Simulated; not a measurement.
# TiAg (P1): tuning lower state search

Aim: find the choice of lower state search that runs TiAg fastest, at PBEsol. This setting moves, with any that are tied to it; all else stays.

All numbers are computed with an electronic-structure code; they aren't measurements. Logs are shortened: lines on timing, memory, paths and dates and some standing lists are left out, and cuts for length are marked.

### Step 1. The cell of the first run

The typed cell holds 4 atoms: a = 2.904 Å, b = 2.904 Å, c = 8.133 Å, α = 90.00°, β = 90.00°, γ = 90.00°.

The cell comes from a database or a generator and needn't be the stable form of this composition.

The cell isn't the ideal one: atoms moved at random, drawn with an rms of 0.05 Å.

### Step 2. With lower state search off

input.yaml

```yaml
crystal:
  lattice:
    - [2.90381219, 0.0, 0.0]
    - [0.0, 2.90381219, 0.0]
    - [0.0, 0.0, 8.13270293]
  atoms:
    - { symbol: Ag, position: [0.512178, -0.002853, 0.629818] }
    - { symbol: Ag, position: [0.013473, 0.495691, 0.369432] }
    - { symbol: Ti, position: [0.501383, 0.021251, 0.116106] }
    - { symbol: Ti, position: [0.003884, 0.508278, 0.884613] }
hamiltonian:
  xc: pbesol
  pseudopotentials: { kind: paw }
kpoints:
  mp_grid: { grid: [7, 7, 3] }
scf:
  occupations: { method: methfessel_paxton, width: 0.05 }
  lower_state_search: "off"
output:
  forces: true
  stress: true
  eigenvalues: true
```

Potentials or basis: built-in PAW.

The run is started by

```sh
$ dft run input.yaml --threads 8 --pin off --max-ram 65536MiB --backend cpu --events-out ev --progress --plain --runs-dir out
```

Wall time 3.2 s (8 threads of Arm Neoverse N1, host not shared); peak memory 0.48 GiB.

Results (log left out):

* Free energy: -19992.5971 eV
* Pressure: -3.5 GPa
* Largest force: 0.270 eV/Å
* Band gap on the k mesh: none (metal or under the smearing width)

### Step 3. With lower state search light

Changes to input.yaml since step 2:

```diff
@@ -17,3 +17,3 @@
   occupations: { method: methfessel_paxton, width: 0.05 }
-  lower_state_search: "off"
+  lower_state_search: light
 output:
```

Potentials or basis: built-in PAW.

The run is started by

```sh
$ dft run input.yaml --threads 8 --pin off --max-ram 65536MiB --backend cpu --events-out ev --progress --plain --runs-dir out
```

It took 3.2 s on 8 threads of Arm Neoverse N1, host not shared; peak memory 0.48 GiB.

The run converged. Its results:

* Free energy: -19992.5971 eV
* Pressure: -3.5 GPa
* Largest force: 0.270 eV/Å
* Band gap on the k mesh: none (metal or under the smearing width)

### Step 4. With lower state search standard

Changes to input.yaml since step 3:

```diff
@@ -17,3 +17,3 @@
   occupations: { method: methfessel_paxton, width: 0.05 }
-  lower_state_search: light
+  lower_state_search: standard
 output:
```

The run is started by

```sh
$ dft run input.yaml --threads 8 --pin off --max-ram 65536MiB --backend cpu --events-out ev --progress --plain --runs-dir out
```

It took 3.2 s on 8 threads of Arm Neoverse N1, host not shared; peak memory 0.48 GiB.

Results (log left out):

| Property | Result |
| --- | --- |
| Free energy | -19992.5971 eV |
| Pressure | -3.5 GPa |
| Largest force | 0.270 eV/Å |
| Band gap on the k mesh | none (metal or under the smearing width) |

### Step 5. With lower state search full

Changes to input.yaml since step 4:

```diff
@@ -17,3 +17,3 @@
   occupations: { method: methfessel_paxton, width: 0.05 }
-  lower_state_search: standard
+  lower_state_search: full
 output:
```

Potentials or basis: built-in PAW.

The run is started by

```sh
$ dft run input.yaml --threads 8 --pin off --max-ram 65536MiB --backend cpu --events-out ev --progress --plain --runs-dir out
```

What it wrote:

```text
Warning: RAYON_NUM_THREADS=56 ignored (pool sized by the plan → 8); use --threads N
the run goes by scf.lower_state_search full: where its kind and settings allow, a search for a lower-energy state can add stability tests and further SCF calculations, which can take many times as long as the SCF (see the manual's entry of the key); standard usually adds fewer, off none
Engine: dft, aarch64-unknown-linux-gnu
Pseudopotentials: kind: paw
Pseudopotential: Ag, paw, valence charge 19, recommended cutoff 420 eV (normal), Ag.paw
Pseudopotential: Ti, paw, valence charge 12, recommended cutoff 420 eV (normal), Ti.paw
Functional definition: PBEsol
  exchange = pbesol_x
  correlation = pbesol_c
Crystal: 4 atoms, lattice volume = 68.576 Å³
Basis set: ecut = 420 eV, 1351 PW (Γ), exchange–correlation on 40×40×120 points (8 copies of the dense FFT grid, shifted against one another)
Bands: 38, of which v1, the nominal top of the filled ones, is band 31 counted from 1 (30 counted from 0)
Symmetry: 1 space group operations
Space group: P1 (ITA 1), of the structure as read, at distance tolerance 4.1e-5 Å
k-points: 74 of 147 (time reversal used)
Non-local potential: Ag, projectors of the file, l = 0: 3, l = 1: 2, l = 2: 2, l = 3: 1
Non-local potential: Ti, projectors of the file, l = 0: 3, l = 1: 2, l = 2: 3, l = 3: 1
PAW form: soft (Blöchl's): semilocal exchange-correlation on the pseudo side does not see the compensation charge
PAW frozen core: Ag, regenerated for the run's functional, and the local potential with it (the file was generated under x = pbe(κ = 0.804, μ = 0.2195149727645171), c = pbe(β = 0.06672455060314922))
PAW frozen core: Ti, regenerated for the run's functional, and the local potential with it (the file was generated under x = pbe(κ = 0.804, μ = 0.2195149727645171), c = pbe(β = 0.06672455060314922))
PAW one-centre angular grid: Ag, 590 points (default); XC on 64 Gauss nodes
PAW one-centre angular grid: Ti, 590 points (default); XC on 64 Gauss nodes
Initial density: superposition of atomic densities (neutral atoms: chi_scale 0, normalization atom), corrected by the library's trained network
Initial wavefunctions: pseudopotential atomic-orbital guess
Functional: x = pbesol(κ = 0.804, μ = 0.12345679012345678), c = pbesol(β = 0.046)
SCF iter   1: F=—  HF=-19992.610011 eV  |F-HF|=—  |Δ(HF+E_count)|=         —  Δρ=1.02e-2  dr2=5.65e-2  ethr=1.77e-3  ⟨swp⟩=3.4  Hψ=8495  notcnv=0
preconditioner: auto → Kerker (q_TF=auto, 2.683 Å⁻¹)  [metal: Δε(μ)=0.023 eV  Ē_g=5.526 eV  σ=0.050 eV  W_gap=0.38  n_scr=26 (ndim 8)  ℏωp=24.6 eV  f_vac=0.000  D(μ)=2.74/eV (n_scr^D=26)]
SCF iter   2: F=—  HF=-19992.598746 eV  |F-HF|=—  |Δ(HF+E_count)|=   1.13e-2  S|Δr|=    0.00e0  Δρ=4.43e-3  dr2=9.41e-3  ethr=9.12e-5  ⟨swp⟩=2.1  Hψ=4807  notcnv=0  defer=134
SCF iter   3: F=—  HF=-19992.597179 eV  |F-HF|=—  |Δ(HF+E_count)|=   1.57e-3  S|Δr|=    0.00e0  Δρ=1.35e-3  dr2=8.37e-4  ethr=1.52e-5  ⟨swp⟩=2.0  Hψ=4095  notcnv=0  defer=134
SCF iter   4: F=—  HF=-19992.597114 eV  |F-HF|=—  |Δ(HF+E_count)|=   6.56e-5  S|Δr|=    0.00e0  Δρ=2.34e-4  dr2=4.71e-5  ethr=1.35e-6  ⟨swp⟩=2.0  Hψ=3300  notcnv=0  defer=134
SCF iter   5: F=—  HF=-19992.597085 eV  |F-HF|=—  |Δ(HF+E_count)|=   2.82e-5  S|Δr|=    0.00e0  Δρ=6.45e-5  dr2=6.88e-6  ethr=7.59e-8  ⟨swp⟩=2.2  Hψ=3153  notcnv=0  defer=134
SCF iter   6: F=—  HF=-19992.597085 eV  |F-HF|=—  |Δ(HF+E_count)|=   7.27e-7  S|Δr|=    0.00e0  Δρ=1.70e-5  dr2=4.98e-7  ethr=1.11e-8  ⟨swp⟩=2.0  Hψ=2890  notcnv=0  defer=134
SCF iter   7: F=-19992.597085 eV  HF=-19992.597085 eV  |F-HF|=3.46e-8  |Δ(HF+E_count)|=   4.23e-8  S|Δr|=    0.00e0  Δρ=3.95e-6  dr2=4.02e-8  ethr=1.61e-10  ⟨swp⟩=7.2  Hψ=10117  notcnv=0
SCF 1 converged in 7 iterations: F = -19992.597085 eV  dr2 = 4.02e-8
WARN: this state was not checked for a lower one beside it: the run's test of it (scf.lower_state_search) did not read this close as a whole: no probe does on that ground (fill_not_monotonic)
SCF converged after 7 iterations
Free energy (F): -19992.597085 eV
Harris-Foulkes:  -19992.597085 eV  (|F-HF|=3.46e-8)
Internal energy: -19992.596769 eV  (E = F + TS)
E sigma→0 (E₀):  -19992.597006 eV
Entropy (-TS):   -0.000315 eV (-0.079 meV/atom)
Fermi energy:    15.363671 eV
Step filling:    the computed levels leave a gap of 0.0050 eV = 0.1 smearing widths at the electron count; against every level under it full and every level over it empty, smearing changes F+E_penalty+E_count by -0.235 meV and its σ→0 estimate by -0.156 meV
--- Per-component energies (eV) ---
  E_band       = -821.172508
  E_kinetic    = 1597.720490
  E_local      = -6685.140522  (includes V_loc(G=0)·N_el)
  E_nonlocal   = 181.231493
  E_hartree    = 2978.837253
  E_xc         = -561.370008
  E_vxc        = -712.542853  (∫ρ·V_xc dr)
  E_paw        = -9711.863456  (= ΣΔE_a)
  E_vpaw       = -1160.118652  (= ΣTr[D̂ρ^β])
  E_aug_tail   = 0.000827  (compensation charges beyond the density's cutoff)
  E_ewald      = -7792.937093
  E_core_change = 0.924247  (= ΣΔE_core)
  E_smearing   = -0.000315  (= −TS)
  E_closure    = 0.000000  (closes the sum)
  Σ components = -19992.597085   (vs F -19992.597085, Δ=0.00e0)
--- Forces (eV/Å), atoms counted from 1 ---
  atom   1  Ag    -0.03293160     0.04429057    -0.15264157
  atom   2  Ag    -0.05784035     0.11848555     0.19398828
  atom   3  Ti     0.07796568    -0.23582900    -0.10468064
  atom   4  Ti     0.01280744     0.07305044     0.06333795
  max |Σ_I F_I| component: 4.02e-6 eV/Å
--- Stress (GPa, compression-positive) ---
       -3.564372       0.002090       0.049356
        0.002090      -3.608267      -0.319554
        0.049356      -0.319554      -3.432615
  P = ⅓ Tr σ = -3.5351 GPa (-35.351 kbar)
--- Band table (eV; the first three rows and the last of 74) ---
  k-point 0: bands = ["-76.8600", "-76.8433", "-41.2845", "-41.1518", "-40.3734", "-40.3156", "-40.3098", "-40.3018", "-40.2821", "-40.2817", "-17.7813", "-17.4817", "-17.4811", "-17.3797", "-17.2887", "-17.2878", "7.9876", "9.0718", "9.1993", "9.8298", "10.1303", "10.7294", "10.7306", "10.9050", "11.5304", "11.6020", "11.6034", "11.8062", "11.8440", "13.8892", "14.3772", "15.5842", "16.5701", "16.5781", "16.9861", "17.7968", "18.0234", "18.2934"]
  k-point 1: bands = ["-76.8600", "-76.8433", "-41.2844", "-41.1519", "-40.3732", "-40.3157", "-40.3098", "-40.3019", "-40.2821", "-40.2817", "-17.7813", "-17.4817", "-17.4811", "-17.3798", "-17.2887", "-17.2878", "8.1683", "9.0313", "9.2030", "9.7523", "9.8240", "10.5264", "10.7305", "10.7316", "11.5304", "11.5996", "11.6013", "11.8438", "12.7604", "13.9002", "14.5394", "15.5737", "16.3763", "16.6030", "16.6115", "17.7314", "17.7976", "18.2374"]
  k-point 2: bands = ["-76.8588", "-76.8425", "-41.2699", "-41.1501", "-40.3715", "-40.3305", "-40.3089", "-40.3020", "-40.2956", "-40.2819", "-17.7729", "-17.5825", "-17.4660", "-17.3611", "-17.3390", "-17.2919", "8.3944", "9.2137", "9.4713", "9.9297", "10.3483", "10.3880", "10.7646", "10.9726", "11.2837", "11.4214", "11.6938", "11.7083", "12.4505", "14.0682", "14.5298", "15.6724", "16.5715", "16.5990", "16.7679", "17.3453", "17.4062", "18.3648"]
  k-point 73: bands = ["-76.8529", "-76.8383", "-41.1824", "-41.1554", "-40.3877", "-40.3787", "-40.3317", "-40.3190", "-40.3063", "-40.2962", "-17.8416", "-17.8389", "-17.4688", "-17.4587", "-17.3864", "-17.3668", "9.4801", "9.5067", "10.1012", "10.2192", "10.3457", "10.3644", "11.0631", "11.1924", "11.2185", "11.2729", "13.1169", "13.4588", "14.1249", "14.5962", "14.7189", "15.7962", "16.0244", "16.1747", "16.5857", "16.7196", "18.2079", "18.8140"]
```

It took 3.9 s on 8 threads of Arm Neoverse N1, host not shared; peak memory 0.51 GiB.

Results:

- Free energy: -19992.5971 eV
- Pressure: -3.5 GPa
- Largest force: 0.270 eV/Å
- Band gap on the k mesh: none (metal or under the smearing width)

### Step 6. The series at a glance

```tsv
lower state search	energy less the last converged row (meV/atom)	SCF cycles	wall time (s)	peak memory (GiB)
off	0.00	7	3.2	0.48
light	0.00	7	3.2	0.48
standard	0.00	7	3.2	0.48
full	0.00	7	3.9	0.51
```

Fastest here: standard (3.2 s), level within noise with off, light; slowest of those that converged: full (3.9 s). These are single runs, one after another on one machine, so differences under about a fifth mean little.

Caveats: the PAW data sets come from PBE, with cores solved anew for the run's functional, which leaves a small shift of forces and pressure.
